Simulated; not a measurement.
SiO2:

```
Si O
1.0
     4.91656    0.00000    0.00000
    -2.45828    4.25786    0.00000
     0.00000    0.00000    5.43163
Si O
3 6
Direct
  0.46880 0.00000 0.66667
  0.53120 0.53120 0.00000
  0.00000 0.46880 0.33333
  0.73144 0.14454 0.45218
  0.85546 0.58690 0.11885
  0.41310 0.26856 0.78551
  0.26856 0.41310 0.21449
  0.58690 0.85546 0.88115
  0.14454 0.73144 0.54782
```

The cell comes from a database or a generator and needn't be the stable form of this composition.

| Quantity | Value |
| --- | --- |
| Program | unnamed code |
| Task | relaxation of cell and atoms |
| Functional | BLYP |
| Potentials or basis | built-in PAW |
| Cutoff | 420 eV (not typed: the program's choice for these potentials) |
| k mesh | 6 × 6 × 5 |
| Occupations | fermi-dirac, width 0.05 eV |
| Spin | no spin polarisation |

At the start: volume 12.63 Å³/atom.

**Question.** Where does the relaxation end?

**Answer.** It ends after 13 steps and the volume is 13.88 Å³/atom (+9.9 %); space group P3_221 (No. 154, to 0.05 Å).

Step by step:
| step | energy change (eV) | largest force (eV/Å) | volume (Å³) |
| --- | --- | --- | --- |
| 1 | 0.0000 | 0.2685 | 113.71 |
| 2 | -0.0601 | 0.1014 | 116.18 |
| 3 | -0.0764 | 0.0873 | 119.12 |
| 4 | -0.0809 | 0.0785 | 121.78 |
| 5 | -0.0815 | 0.0149 | 122.30 |
| 6 | -0.0816 | 0.0012 | 122.28 |
| 7 | -0.1397 | 0.0012 | 122.28 |
| 8 | -0.1372 | 0.0092 | 123.91 |
| 9 | -0.1344 | 0.0120 | 124.65 |
| 10 | -0.1343 | 0.0029 | 124.72 |
| 11 | -0.1453 | 0.0029 | 124.72 |
| 12 | -0.1444 | 0.0006 | 124.95 |
| 13 | -0.1454 | 0.0006 | 124.95 |

Final structure:
```yaml
crystal:
  lattice:
    - [5.08775, 0.00000, 0.00000]
    - [-2.54387, 4.40612, 0.00000]
    - [0.00000, 0.00000, 5.57364]
  atoms:
    - { symbol: Si, position: [0.48523, 0.00000, 0.66667] }
    - { symbol: Si, position: [0.51477, 0.51477, 0.00000] }
    - { symbol: Si, position: [0.00000, 0.48523, 0.33333] }
    - { symbol: O, position: [0.76087, 0.17814, 0.47541] }
    - { symbol: O, position: [0.82186, 0.58273, 0.14207] }
    - { symbol: O, position: [0.41727, 0.23913, 0.80874] }
    - { symbol: O, position: [0.23913, 0.41727, 0.19126] }
    - { symbol: O, position: [0.58273, 0.82186, 0.85793] }
    - { symbol: O, position: [0.17814, 0.76087, 0.52459] }
```

Caveat: the plane-wave basis is chosen anew once the cell has moved, so the energies of steps on either side of that aren't comparable; the pressure holds a Pulay correction of +0.7 GPa for the finite cutoff; the PAW data sets come from PBE, with cores solved anew for the run's functional, which leaves a small shift of forces and pressure.

Timing: the BLYP cell relaxation behind this (9 atoms in its input) took 41 s on 4 threads of Arm Neoverse V1, with a peak memory of 0.44 GiB. Launch command: `dft run input.yaml --threads 4 --pin off --max-ram 11264MiB --backend cpu --events-out ev --progress --plain --runs-dir out`. The host was shared, and the program was a development build.
